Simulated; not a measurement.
Input and command of a calculation (plane waves; scalar-relativistic PAW potentials unless the input names others):

```yaml
crystal:
  lattice:
    - [6.1442562233, 0.0, 0.0]
    - [0.0, 2.7820123468, 2.7483840079]
    - [0.0, -2.7820123468, 2.7483840079]
  atoms:
    - { symbol: Li, position: [0.5, -0.0006859116, -0.0006859116] }
    - { symbol: Li, position: [0.0, -0.0006859116, -0.0006859116] }
    - { symbol: B, position: [0.75, 0.5146604611, 0.985329028] }
    - { symbol: B, position: [0.25, 0.985329028, 0.5146604611] }
    - { symbol: H, position: [0.5885214339, 0.5269136376, 0.1677327237] }
    - { symbol: H, position: [0.4114785661, 0.1677327237, 0.5269136376] }
    - { symbol: H, position: [0.9114785661, 0.5269136376, 0.1677327237] }
    - { symbol: H, position: [0.0885214339, 0.1677327237, 0.5269136376] }
    - { symbol: H, position: [0.75, 0.7406401377, 0.7734377106] }
    - { symbol: H, position: [0.25, 0.7734377106, 0.7406401377] }
    - { symbol: H, position: [0.75, 0.2561868146, 0.8094259486] }
    - { symbol: H, position: [0.25, 0.8094259486, 0.2561868146] }
basis:
  ecutwfc: "200 eV"
kpoints:
  mp_grid: { grid: [4, 6, 6] }
hamiltonian:
  xc: pbe
  dispersion: d3bj
scf:
  occupations: { method: gaussian, width: 0.02 }
  eigensolver: { kind: davidson }
output:
  forces: true
  eigenvalues: true
  stress: true
```

```bash
dft run input.yaml --threads 2 --pin off --max-ram 5120MiB --backend cpu --events-out ev --progress --plain --runs-dir out
```

Abridged log:
```
Warning: basis.ecutwfc = 200 eV is below the records' recommended 420 eV, and the density's cutoff is lower with it unless basis.ecutrho_ratio is high enough to keep the records' density cutoff: compare with a run at a higher cutoff
Basis set: ecut = 200 eV, 627 PW (Γ), exchange–correlation on 60×40×40 points (8 copies of the dense FFT grid, shifted against one another)
Bands: 22, of which v1, the nominal top of the filled ones, is band 10 counted from 1 (9 counted from 0)
Symmetry: 4 space group operations
k-points: 39 of 144 (time reversal used)
SCF iter   1: F=—  HF=-849.786023 eV  |F-HF|=—  |Δ(HF+E_count)|=         —  Δρ=1.70e-2  dr2=6.68e-2  ethr=1.77e-3  ⟨swp⟩=9.5  Hψ=4554  notcnv=0
SCF iter   2: F=—  HF=-849.812223 eV  |F-HF|=—  |Δ(HF+E_count)|=   2.62e-2  Δρ=8.28e-3  dr2=1.13e-2  ethr=3.34e-4  ⟨swp⟩=3.8  Hψ=1841  notcnv=0  defer=7
SCF iter   3: F=—  HF=-849.826832 eV  |F-HF|=—  |Δ(HF+E_count)|=   1.46e-2  Δρ=1.47e-3  dr2=7.98e-4  ethr=3.48e-6  ⟨swp⟩=2.6  Hψ=2021  notcnv=0
automatic band count: iteration 3 solves 13 bands in place of 22: the levels show a gap, and the empty bands left out lie too high to hold charge; the band table lists the bands solved (type scf.n_extra_bands for more)
SCF iter   4: F=—  HF=-849.827243 eV  |F-HF|=—  |Δ(HF+E_count)|=   4.11e-4  Δρ=2.53e-4  dr2=1.84e-5  ethr=3.48e-6  ⟨swp⟩=3.0  Hψ=1212  notcnv=0
SCF iter   5: F=—  HF=-849.827981 eV  |F-HF|=—  |Δ(HF+E_count)|=   7.37e-4  Δρ=1.87e-5  dr2=2.99e-7  ethr=8.19e-8  ⟨swp⟩=3.0  Hψ=1218  notcnv=0
SCF iter   6: F=-849.827981 eV  HF=-849.827981 eV  |F-HF|=1.05e-8  |Δ(HF+E_count)|=   1.29e-8  Δρ=4.85e-6  dr2=1.42e-8  ethr=1.33e-9  ⟨swp⟩=3.0  Hψ=1223  notcnv=0
SCF 1 converged in 6 iterations: F = -849.827981 eV  dr2 = 1.42e-8
  Residual-converged pass: ⟨swp⟩=3.0  Hψ=1026  notcnv=0  max |occ|·‖R‖ = 6.6e-6 eV (tolerance 6.7e-6 eV) dr2=1.37e-8  dr2_onsite=1.92e-9  max |Δocc| = 0.0e0
SCF converged after 6 iterations
Free energy (F): -849.827981 eV
Harris-Foulkes:  -849.827981 eV  (|F-HF|=1.05e-8)
Internal energy: -849.827981 eV  (E = F + TS)
E sigma→0 (E₀):  -849.827981 eV
Fermi energy:    0.947995 eV
  E_disp       = -1.004643  (pairwise vdW)
--- Forces (eV/Å), atoms counted from 1 ---
  atom   1  Li     0.00000000     0.00000000    -0.03338223
  atom   2  Li     0.00000000     0.00000000    -0.03338223
  atom   3  B      0.00000000    -0.00079434     0.02377450
  atom   4  B      0.00000000     0.00079434     0.02377450
  atom   5  H     -0.24133490    -0.09846000     0.14174870
  atom   6  H      0.24133490     0.09846000     0.14174870
  atom   7  H      0.24133490    -0.09846000     0.14174870
  atom   8  H     -0.24133490     0.09846000     0.14174870
  atom   9  H      0.00000000     0.29864743     0.01471505
  atom  10  H      0.00000000    -0.29864743     0.01471505
  atom  11  H      0.00000000    -0.07196965    -0.28860439
  atom  12  H      0.00000000     0.07196965    -0.28860439
--- Stress (GPa, compression-positive) ---
        1.665928       0.000000       0.000000
        0.000000       1.708379       0.000000
        0.000000       0.000000       1.780570
  P = ⅓ Tr σ = 1.7183 GPa (17.183 kbar)
```

Apart from outputs, empty bands and the relaxation, which only the reference makes, the input differs from a reference run on usual settings in scf.eigensolver.kind: not typed → "davidson"; basis.ecutwfc: 420 → "200 eV". The reference, at the same geometry, ended its own course with pressure -0.03 GPa, largest force 0.011 eV/Å, gap on the mesh 5.31 eV. This run converged in 6 SCF iterations with an energy at zero smearing 260 meV/atom above the reference's, pressure 1.72 GPa, largest force 0.299 eV/Å, gap on the mesh 5.22 eV. Its cutoff is looser than usual, and the result moved.

Time: 1.8 s on 2 threads of Arm Neoverse V1, with other jobs on the host, peak memory 0.29 GiB.